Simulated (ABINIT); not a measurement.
Zr2CN:

```xyz
4
Lattice="1.6450 0.9497 5.3726 -1.6450 0.9497 5.3726 0.0000 -1.8995 5.3726" Properties=species:S:1:pos:R:3 pbc="T T T"
Zr    0.0000    0.0000    4.0445
Zr    0.0000    0.0000   12.0734
N     0.0000    0.0000    8.0589
C     0.0000    0.0000    0.0000
```

The cell comes from a database or a generator and needn't be the stable form of this composition.

```yaml
Program: ABINIT 10.8.3 (patched build)
Task: relaxation of cell and atoms
Functional: PBEsol
Potentials_or_basis: PseudoDojo NC SR PBEsol v0.4.1 standard
Cutoff: 1143 eV
k_mesh: 6 × 6 × 6
Occupations: fermi-dirac, width 0.05 eV
Spin: no spin polarisation
```

At the start: pressure -5.6 GPa; volume 12.59 Å³/atom.

How do energy, volume and symmetry change on relaxing?

Over 7 steps the energy falls by 5.6 meV/atom and the volume is 12.29 Å³/atom (-2.4 %); space group R-3m (No. 166, to 0.05 Å).

The path:
| step | energy change (eV) | largest force (eV/Å) | pressure (GPa) | volume (Å³) |
| --- | --- | --- | --- | --- |
| 1 | 0.0000 | 0.1317 | -5.64 | 50.36 |
| 2 | -0.0200 | 0.1439 | -1.56 | 49.50 |
| 3 | -0.0220 | 0.1025 | 0.11 | 49.16 |
| 4 | -0.0222 | 0.0664 | 0.15 | 49.15 |
| 5 | -0.0224 | 0.0028 | 0.02 | 49.17 |
| 6 | -0.0224 | 0.0023 | 0.00 | 49.17 |
| 7 | -0.0224 | 0.0004 | -0.01 | 49.17 |

Final structure:
```
Zr N C
1.0
     1.63326    0.94296    5.32143
    -1.63326    0.94296    5.32143
     0.00000   -1.88593    5.32143
Zr N C
2 1 1
Direct
  0.25050 0.25050 0.25050
  0.74950 0.74950 0.74950
  0.50000 0.50000 0.50000
  0.00000 0.00000 0.00000
```

Caveat: the k mesh is coarse (spacing up to 0.37 Å⁻¹), so the values aren't converged.

Cost: the PBEsol cell relaxation behind this (4 atoms in its input) needed 5.8 min (wall time) on 4 MPI ranks of Intel Xeon 6975P-C (Granite Rapids). The command was `mpirun --bind-to none -np 4 abinit run.abi > log 2>&1`. The host was shared, so the time is rough.
